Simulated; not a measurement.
## MgNi3C: do energies and stresses tell the same story?

These are results of DFT r2SCAN, scalar-relativistic, plane waves, PAW, not measurements.

Cutoff 500 eV; k points 10×10×10 on the computed 5-atom cell (Γ-centred); Gaussian smearing, width 0.10 eV; collinear spin from starting moments 0 0.15 0.15 0.15 0 μB.

Relaxed cell: Pm-3m, a = 3.783 Å, b = 3.783 Å, c = 3.783 Å, α = 90.00°, β = 90.00°, γ = 90.00°, 5 atoms in the primitive cell. Whether it is the stable form of this composition wasn't checked.

Energies at zero smearing and pressures from the stress tensor, at volumes with shape and atoms relaxed:
```json
{"V (Å³/atom)": "9.531", "E − E(first) (meV/atom)": "0.00", "P (GPa)": "31.82"}
{"V (Å³/atom)": "9.856", "E − E(first) (meV/atom)": "-54.03", "P (GPa)": "21.80"}
{"V (Å³/atom)": "10.181", "E − E(first) (meV/atom)": "-89.33", "P (GPa)": "13.30"}
{"V (Å³/atom)": "10.506", "E − E(first) (meV/atom)": "-108.75", "P (GPa)": "6.10"}
{"V (Å³/atom)": "10.830", "E − E(first) (meV/atom)": "-114.68", "P (GPa)": "-0.02"}
{"V (Å³/atom)": "11.155", "E − E(first) (meV/atom)": "-109.16", "P (GPa)": "-5.21"}
{"V (Å³/atom)": "11.480", "E − E(first) (meV/atom)": "-93.91", "P (GPa)": "-9.63"}
{"V (Å³/atom)": "11.913", "E − E(first) (meV/atom)": "-60.95", "P (GPa)": "-14.50"}
```

**Question.** Check P = −dE/dV between neighbouring volumes, and get the bulk modulus from the pressures alone.

**Answer.** With 1 eV/Å³ = 160.2 GPa:
| middle V (Å³/atom) | −ΔE/ΔV (GPa) | mean P (GPa) |
| --- | --- | --- |
| 9.693 | 26.643 | 26.805 |
| 10.018 | 17.407 | 17.550 |
| 10.343 | 9.577 | 9.703 |
| 10.668 | 2.925 | 3.042 |
| 10.993 | -2.722 | -2.616 |
| 11.318 | -7.520 | -7.423 |
| 11.697 | -12.191 | -12.063 |

The two differ by 0.16 GPa at most. The mean of two end pressures misses the average over a step by about ΔV² P″/12, up to 0.14 GPa here; with that taken off 0.04 GPa remains. The stress is the derivative of the free energy, not of the energy at zero smearing, and with free energies 0.00 GPa remains. Around V = 10.830 Å³/atom, the two neighbours give B = −V ΔP/ΔV = 10.830 × 11.32 / 0.650 = 188.6 GPa, against B0 = 187.9 GPa from the Birch–Murnaghan fit of the energies.

The state reached may not be the lowest one.

Only this magnetic start was tried.

Cost: 9 runs of about 28 core-minutes in all, on Intel Xeon Processor @ 2.50GHz (Skylake/Cascade Lake) (shared hosts).